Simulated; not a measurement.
SrMn2P2 under changes of volume

One of the cells (18.311 Å³/atom); the others are scaled copies at fixed shape and fractional positions:

```
Sr Mn P
1.0
     3.85173    0.00000    0.00000
    -1.92586    3.33569    0.00000
     0.00000    0.00000    7.12575
Sr Mn P
1 2 2
Direct
  0.00000 0.00000 0.00000
  0.33333 0.66667 0.61223
  0.66667 0.33333 0.38777
  0.33333 0.66667 0.29406
  0.66667 0.33333 0.70594
```

The cell is a database's computed one.

```yaml
Program: an electronic-structure code
Functional: LDA
Potentials_or_basis: JTH PAW LDA
Cutoff: 1290 eV
Density_cutoff: 6450 eV
k_mesh: 8 × 8 × 4
Occupations: fermi-dirac, width 0.05 eV
Spin: collinear spin, ferromagnetic start
Starting_moments: "[0.0, 4.0, 4.0, 0.0, 0.0] μB"
```

| volume (Å³/atom) | energy over the lowest point (meV/atom) | pressure (GPa) | moment (μB per cell) | largest force (eV/Å) |
| --- | --- | --- | --- | --- |
| 17.212 | 0.00 | -3.1 | 3.17 | 0.328 |
| 17.578 | 9.44 | -5.1 | 3.34 | 0.408 |
| 17.944 | 23.29 | -6.9 | 3.49 | 0.487 |
| 18.311 | 41.09 | -8.5 | 3.63 | 0.563 |
| 18.677 | ? | ? | ? | ? |
| 19.043 | 85.96 | -10.9 | 3.99 | 0.673 |
| 19.409 | 112.03 | -11.9 | 4.17 | 0.718 |

Q: What does the run at 18.677 Å³/atom give?

A: Energy over the lowest point 62.21 meV/atom; pressure -9.8 GPa; moment 3.81 μB per cell; largest force 0.625 eV/Å.

Worked out: A Birch-Murnaghan fit of order 3 (a polynomial in V^(-2/3)) to the other rows has its minimum at 16.78 Å³/atom, just outside them, with B0 = V·E''(V) = 127 GPa and B' = 6.0 at fixed shape and positions, which overstates the stiffness. It gives 62.14 meV/atom at 18.677 Å³/atom, against the run's 62.21, and -dE/dV = -9.8 GPa, against -9.8. A parabola through the other rows of the moment, of slope 0.469 μB per Å³/atom there, gives 3.81 μB, against the run's 3.81.

Energies are extrapolated to zero smearing.

Caveats: only a ferromagnetic start was run, and an antiferromagnetic order may lie lower in energy.

Timing: 7 timed runs behind this (LDA single point; inputs of 5 atoms) took 36 to 47 s of wall time each (median 38 s), on 2 threads of Arm Neoverse V2. Launch command: `dft run input.yaml --threads 2 --pin off --max-ram 5120MiB --backend cpu --events-out ev --progress --plain --runs-dir out`. The hosts were shared with other jobs. The program was a development build.
